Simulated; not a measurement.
Stoichiometric slabs of TiAl (P4/mmm (No. 123)), cut along different planes. They are 9 to 10 Å thick, cut from the relaxed bulk and then relaxed; γ is the mean of both faces, φ the top face's.

```cif
data_structure
_symmetry_space_group_name_H-M 'P 1'
_symmetry_Int_Tables_number 1
_cell_length_a 2.8221
_cell_length_b 2.8221
_cell_length_c 4.0768
_cell_angle_alpha 90.000
_cell_angle_beta 90.000
_cell_angle_gamma 90.000
_cell_volume 32.47
loop_
_atom_site_label
_atom_site_type_symbol
_atom_site_fract_x
_atom_site_fract_y
_atom_site_fract_z
_atom_site_occupancy
Ti1 Ti 0.00000 0.00000 0.00000 1
Al1 Al 0.50000 0.50000 0.50000 1
```

Computed with DFT PBE, scalar-relativistic, plane waves, PAW. Cutoff 420 eV, k spacing 0.19 to 0.25 Å⁻¹, dipole correction; spin where the bulk is magnetic.

| slab | cell (Å²) | γ as cut (J/m²) | γ relaxed (J/m²) | φ (eV) | bulk gap (eV) |
| --- | --- | --- | --- | --- | --- |
| (101), TiAl/TiAl | 14.0 | 1.75 | 1.72 | 4.28 | 0.0 |
| (001), Ti/Al | 8.0 | 2.18 | 2.12 | 4.50 | 0.0 |

Question: Estimate γ for (100), Ti/Al (cell 11.5 Å², bulk gap 0.0 eV).

Answer: 2.06 J/m² as cut and 2.01 J/m² relaxed, number 2 from the lowest of the 3.

Question: Which of these faces must appear on a crystal's equilibrium shape?

Answer: By Wulff's rule each face lies at a distance from the centre in proportion to its γ, so the lowest, (101), TiAl/TiAl at 1.72 J/m², lies nearest and is sure to appear among those computed; areas also depend on angles and on how many equivalent faces there are.

Where a slab's two faces differ, γ is their mean, each face has its own, which moves with the chemical potentials, and such polar cuts usually reconstruct, which these small cells can't show; the order above holds for the means.

Time and hardware: 12 of the runs behind this took 1.9 s to 8.3 min of wall time each (median 28 s), on 1 to 4 threads of various AMD EPYC and Intel Xeon processors (where recorded). For example: PBE cell relaxation (2 atoms), 11 s on one thread; PBE single point (6 runs, 2 to 10 atoms), 8.5 s to 2.5 min each on one thread; PBE relaxation (3 runs, 6 to 10 atoms), 2.7 to 8.3 min each on one thread. The times give a sense of scale, and aren't a controlled comparison. Some hosts were shared with other jobs. The program was a development build.
